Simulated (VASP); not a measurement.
# Settings for AlP: response to an epitaxial strain

AlP, F-43m (no. 216), 8 atoms in the cell. PBE, relaxations at fixed in-plane lattice; PAW potentials P, Al (PBE set). VASP 6.6.1.

Wanted: D ln c / d ln a, c relaxed at each in-plane lattice within 0.03 d ln c / d ln a; biaxial modulus within 3 %.

The series start from Cutoff ENCUT (eV): 350; k mesh: 4 × 4 × 4; EDIFFG: -0.002; Largest in-plane strain: 0.02. Each series keeps the choices made before it, and each single choice may use up half of a tolerance. Times cover all steps of a run.

## Cutoff ENCUT (eV)

| Cutoff ENCUT (eV) | D ln c / d ln a, c relaxed at each in-plane lattice (d ln c / d ln a) | Biaxial modulus (GPa) | Time (s) |
|---|---|---|---|
| 250 | -0.983 | 127.9 | 89 |
| 300 | -0.977 | 127.9 | 93 |
| 350 | -0.977 | 127.6 | 164 |
| 400 | -0.979 | 127.5 | 137 |
| 450 (reference) | -0.980 | 127.4 | 181 |

## k mesh

| k mesh | D ln c / d ln a, c relaxed at each in-plane lattice (d ln c / d ln a) | Biaxial modulus (GPa) |
|---|---|---|
| 2 × 2 × 2 | -0.976 | 129.3 |
| 3 × 3 × 3 | -0.981 | 128.4 |
| 4 × 4 × 4 | -0.983 | 127.9 |
| 6 × 6 × 6 (reference) | -0.984 | 127.8 |

## EDIFFG

| EDIFFG | D ln c / d ln a, c relaxed at each in-plane lattice (d ln c / d ln a) | Biaxial modulus (GPa) |
|---|---|---|
| -0.05 | -0.882 | 135.5 |
| -0.02 | -0.957 | 130.4 |
| -0.01 | -0.957 | 130.4 |
| -0.005 | -0.968 | 129.8 |
| -0.002 | -0.976 | 129.3 |
| -0.0005 (reference) | -0.979 | 129.1 |

## Largest in-plane strain

| Largest in-plane strain | D ln c / d ln a, c relaxed at each in-plane lattice (d ln c / d ln a) | Biaxial modulus (GPa) | Time (s) |
|---|---|---|---|
| 0.03 | -0.974 | 129.9 | 78 |
| 0.02 | -0.968 | 129.8 | 68 |
| 0.01 | -0.967 | 129.5 | 65 |
| 0.005 (reference) | -0.960 | 129.1 | 57 |

## Question

The rows run from the loosest to the tightest. For each series: choose the loosest value from which every tighter one stays within half of the tolerance.

## Answer

- Cutoff ENCUT (eV): 250
- k mesh: 2 × 2 × 2
- EDIFFG: -0.005
- Largest in-plane strain: 0.03

## All choices together

| Input | D ln c / d ln a, c relaxed at each in-plane lattice (d ln c / d ln a) | Biaxial modulus (GPa) | Time (s) |
|---|---|---|---|
| only the atoms relax, so c stays (naive) | 0.000 | 187.9 | 102 |
| chosen settings | -0.974 | 129.9 | 78 |
| reference settings throughout | -0.973 | 127.4 | 362 |

The tolerance is met.

## The input

INCAR.step1:
```
SYSTEM = AlP
PREC     = Accurate       ! precision mode
ENCUT    = 250            ! plane-wave cutoff, eV
EDIFF    = 1E-8           ! SCF threshold, eV
ISMEAR   = 0              ! smearing method
SIGMA    = 0.05           ! smearing width, eV
LREAL    = .FALSE.        ! projectors in reciprocal space
LASPH    = .TRUE.         ! aspherical terms in the spheres
NELM     = 100            ! most SCF steps
ALGO     = Normal         ! electronic algorithm
LWAVE    = .FALSE.        ! write WAVECAR
LCHARG   = .FALSE.        ! write CHGCAR
IBRION   = 2              ! ionic algorithm
NSW      = 60             ! ionic steps
ISIF     = 3              ! what is computed and relaxed
EDIFFG   = -0.002         ! ionic threshold
POTIM    = 0.5            ! step
KPAR     = 4             
```

INCAR.step2, as INCAR.step1 but for:
```
- EDIFFG = -0.002
+ EDIFFG = -0.005
+ LATTICE_CONSTRAINTS = .FALSE. .FALSE. .TRUE.
```

KPOINTS:
```
Automatic mesh
0
Gamma
  2 2 2
  0 0 0
```

POSCAR.step1:
```
AlP
1.0
    5.4510000000      0.0000000000      0.0000000000
    0.0000000000      5.4510000000      0.0000000000
    0.0000000000      0.0000000000      5.4510000000
P Al
4 4
Direct
    0.2500000000      0.2500000000      0.2500000000
    0.2500000000      0.7500000000      0.7500000000
    0.7500000000      0.2500000000      0.7500000000
    0.7500000000      0.7500000000      0.2500000000
    0.0000000000      0.0000000000      0.0000000000
    0.0000000000      0.5000000000      0.5000000000
    0.5000000000      0.0000000000      0.5000000000
    0.5000000000      0.5000000000      0.0000000000
```

POSCAR.step2:
```
AlP
1.0
    5.5061541128      0.0000000000      0.0000000000
    0.0000000000      5.5061541128      0.0000000000
    0.0000000000      0.0000000000      5.5061541128
P Al
4 4
Direct
    0.2500000000      0.2500000000      0.2500000000
    0.2500000000      0.7500000000      0.7500000000
    0.7500000000      0.2500000000      0.7500000000
    0.7500000000      0.7500000000      0.2500000000
    0.0000000000      0.0000000000      0.0000000000
    0.0000000000      0.5000000000      0.5000000000
    0.5000000000      0.0000000000      0.5000000000
    0.5000000000      0.5000000000      0.0000000000
```

POSCAR.step4:
```
AlP
1.0
    5.3409694894      0.0000000000      0.0000000000
    0.0000000000      5.3409694894      0.0000000000
    0.0000000000      0.0000000000      5.5061541128
P Al
4 4
Direct
    0.2500000000      0.2500000000      0.2500000000
    0.2500000000      0.7500000000      0.7500000000
    0.7500000000      0.2500000000      0.7500000000
    0.7500000000      0.7500000000      0.2500000000
    0.0000000000      0.0000000000      0.0000000000
    0.0000000000      0.5000000000      0.5000000000
    0.5000000000      0.0000000000      0.5000000000
    0.5000000000      0.5000000000      0.0000000000
```

POSCAR.step6:
```
AlP
1.0
    5.4235618011      0.0000000000      0.0000000000
    0.0000000000      5.4235618011      0.0000000000
    0.0000000000      0.0000000000      5.5061541128
P Al
4 4
Direct
    0.2500000000      0.2500000000      0.2500000000
    0.2500000000      0.7500000000      0.7500000000
    0.7500000000      0.2500000000      0.7500000000
    0.7500000000      0.7500000000      0.2500000000
    0.0000000000      0.0000000000      0.0000000000
    0.0000000000      0.5000000000      0.5000000000
    0.5000000000      0.0000000000      0.5000000000
    0.5000000000      0.5000000000      0.0000000000
```

POSCAR.step8:
```
AlP
1.0
    5.5887464244      0.0000000000      0.0000000000
    0.0000000000      5.5887464244      0.0000000000
    0.0000000000      0.0000000000      5.5061541128
P Al
4 4
Direct
    0.2500000000      0.2500000000      0.2500000000
    0.2500000000      0.7500000000      0.7500000000
    0.7500000000      0.2500000000      0.7500000000
    0.7500000000      0.7500000000      0.2500000000
    0.0000000000      0.0000000000      0.0000000000
    0.0000000000      0.5000000000      0.5000000000
    0.5000000000      0.0000000000      0.5000000000
    0.5000000000      0.5000000000      0.0000000000
```

POSCAR.step10:
```
AlP
1.0
    5.6713387361      0.0000000000      0.0000000000
    0.0000000000      5.6713387361      0.0000000000
    0.0000000000      0.0000000000      5.5061541128
P Al
4 4
Direct
    0.2500000000      0.2500000000      0.2500000000
    0.2500000000      0.7500000000      0.7500000000
    0.7500000000      0.2500000000      0.7500000000
    0.7500000000      0.7500000000      0.2500000000
    0.0000000000      0.0000000000      0.0000000000
    0.0000000000      0.5000000000      0.5000000000
    0.5000000000      0.0000000000      0.5000000000
    0.5000000000      0.5000000000      0.0000000000
```

Commands (each step's output is kept before the next begins):
```
cat potpaw_PBE.64/P/POTCAR potpaw_PBE.64/Al/POTCAR > POTCAR
cp INCAR.step1 INCAR
cp POSCAR.step1 POSCAR
mpirun -np 4 vasp_std > vasp.out
# POSCAR: the relaxed cell with a and b scaled by 1
cp INCAR.step2 INCAR
cp POSCAR.step2 POSCAR
mpirun -np 4 vasp_std > vasp.out
cp CONTCAR POSCAR
mpirun -np 4 vasp_std > vasp.out
# POSCAR: the relaxed cell with a and b scaled by 0.97
cp POSCAR.step4 POSCAR
mpirun -np 4 vasp_std > vasp.out
cp CONTCAR POSCAR
mpirun -np 4 vasp_std > vasp.out
# POSCAR: the relaxed cell with a and b scaled by 0.985
cp POSCAR.step6 POSCAR
mpirun -np 4 vasp_std > vasp.out
cp CONTCAR POSCAR
mpirun -np 4 vasp_std > vasp.out
# POSCAR: the relaxed cell with a and b scaled by 1.015
cp POSCAR.step8 POSCAR
mpirun -np 4 vasp_std > vasp.out
cp CONTCAR POSCAR
mpirun -np 4 vasp_std > vasp.out
# POSCAR: the relaxed cell with a and b scaled by 1.03
cp POSCAR.step10 POSCAR
mpirun -np 4 vasp_std > vasp.out
cp CONTCAR POSCAR
mpirun -np 4 vasp_std > vasp.out
```

The chosen input took VASP 6.6.1 78 s on 4 cores (Intel Xeon 6975P-C (Granite Rapids)), a shared host.

## An input that fails: the whole cell relaxes, so the strain is gone

It runs to its end, but against the unchanged starting input it is off by 0.977 d ln c / d ln a in the D ln c / d ln a, c relaxed at each in-plane lattice, 100 % in the biaxial modulus.

Changes against the starting input:
```
(steps 2 and 3 and 4 and 5 and 6 and 7 and 8 and 9 and 10 and 11)
- LATTICE_CONSTRAINTS = .FALSE. .FALSE. .TRUE.
```
